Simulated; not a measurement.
TiPd under strain

Method: DFT PBE, scalar-relativistic, plane waves, PAW. Run with 420 eV cutoff, 14×14×14 k-mesh, Gaussian smearing of 0.10 eV, no spin polarisation.

Reference structure (relaxed):

```
CELL_PARAMETERS angstrom
3.17577 0.00000 0.00000
0.00000 3.17577 0.00000
0.00000 0.00000 3.17577
ATOMIC_POSITIONS crystal
Ti 0.50000 0.50000 0.50000
Pd 0.00000 0.00000 0.00000
```

Deformation: c alone is stretched, the rest of the cell is held and the atoms relax, all within the symmetry that the strain leaves. Energies are extrapolated to zero smearing. Stress is positive in compression, on the Cartesian axes of the cell above.

Strains computed: -4.5, -3.0, -1.5, +1.5, +3.0, +4.5 %.

At which strain does the energy stand 4.6 meV/atom over the relaxed crystal with σxx = 5.50, σyy = 5.50, σzz = 3.78 GPa?

-3.0 %.

Run times: 7 of the runs behind this (PBE single point; inputs of 2 atoms) took 3.6 to 11 s of wall time each (median 8.2 s), on one thread (processor not recorded). The program was a development build.
